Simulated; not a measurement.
## Notes on Cs2ThCl6

```
Th Cl Cs
1.0
     7.61682    0.00000    0.00000
    -3.80841    6.59636    0.00000
     0.00000    0.00000    6.04023
Th Cl Cs
1 6 2
Direct
  0.00000 0.00000 0.00000
  0.17800 0.82200 0.25600
  0.17800 0.35600 0.25600
  0.64400 0.82200 0.25600
  0.82200 0.17800 0.74400
  0.35600 0.17800 0.74400
  0.82200 0.64400 0.74400
  0.33330 0.66670 0.75000
  0.66670 0.33330 0.25000
```

The numbers come from plane-wave PAW DFT: PBE, no spin polarisation, 420 eV, 4×4×4 Γ-centred k points, cold occupations (width 0.1307 eV). Nothing was relaxed.

(1) Is it stable against the elements?

(2) Which orbitals make up the band edges?

(3) Where is the largest force?

(4) Metal or insulator? Give the gap.

Origin: a database entry at a rescaled volume. Caveats: no spin-orbit coupling, which can shift this gap by tenths of an eV.

## Answers

(1) -2.16 eV an atom against the elements' usual phases (free molecules for gases, crystals otherwise, with no correction for O₂ or N₂), so it is bound against them; other compounds may still compete. Relaxing would lower it.

(2) Within 0.7 eV of the edges, the states project mainly on Cl p (96 %) below the gap and on Th f (94 %) above it.

(3) The largest is on Cl2 (and as large on other atoms): 1.22 eV/Å, components (-0.87, 0.50, -0.69). It makes 1° with the line to a nearest neighbour, Th1 at 2.81 Å, pointing towards it.

(4) The gap is 3.82 eV, indirect (the least direct gap found is 3.84 eV). A semilocal functional usually gives too small a gap.

Cost: the run behind this (9 atoms in its input) took 59 s of wall time on one thread (processor not recorded). The program was a development build.
